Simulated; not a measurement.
B3Ru2: reading a single point

```yaml
crystal:
  lattice:
    - [1.47219, 2.54990, 0.00000]
    - [-1.47219, 2.54990, 0.00000]
    - [0.00000, 0.00000, 12.98572]
  atoms:
    - { symbol: Ru, position: [0.33330, 0.33340, 0.13985] }
    - { symbol: Ru, position: [0.66660, 0.66670, 0.63985] }
    - { symbol: Ru, position: [0.33330, 0.33340, 0.36015] }
    - { symbol: Ru, position: [0.66670, 0.66670, 0.86015] }
    - { symbol: B, position: [0.33330, 0.33340, 0.97220] }
    - { symbol: B, position: [0.66660, 0.66670, 0.47220] }
    - { symbol: B, position: [0.33330, 0.33340, 0.52780] }
    - { symbol: B, position: [0.66670, 0.66670, 0.02780] }
    - { symbol: B, position: [0.33330, 0.33340, 0.75000] }
    - { symbol: B, position: [0.66660, 0.66670, 0.25000] }
```

Level: PBE, no spin polarisation; 420 eV; 13×13×3 Γ-centred mesh; fermi-dirac occupations (width 0.1 eV); the program, fixed geometry.

**Formation energy.** -0.32 eV an atom against the elements' usual phases (free molecules for gases, crystals otherwise, with no correction for O₂ or N₂), so it is bound against them; other compounds may still compete. Relaxing would lower it.
**Electronic structure.** It is a metal, with about 2.5 states/eV a cell as the mean within 0.25 eV of the Fermi level, mostly Ru d (84 %) and B p (14 %).
**Charges.** Bader charges in e: B -0.08, Ru +0.12. In the mean Ru gives up most and B takes most.
**Forces.** The largest is on B7 (and as large on other atoms): 0.58 eV/Å, components (0.00, 0.00, 0.58). It makes 113° with the line to a nearest neighbour, B6 at 1.85 Å.
**Stress.** The pressure is -8.9 GPa (compression positive), so with the atoms held at these fractions the cell would first shrink. The principal stresses -10.5, -8.1, -8.1 GPa differ, so its shape would change too.

Origin: a database entry at a rescaled volume.

The run behind this (10 atoms in its input) took 82 s of wall time on one thread (processor not recorded). The program was a development build.
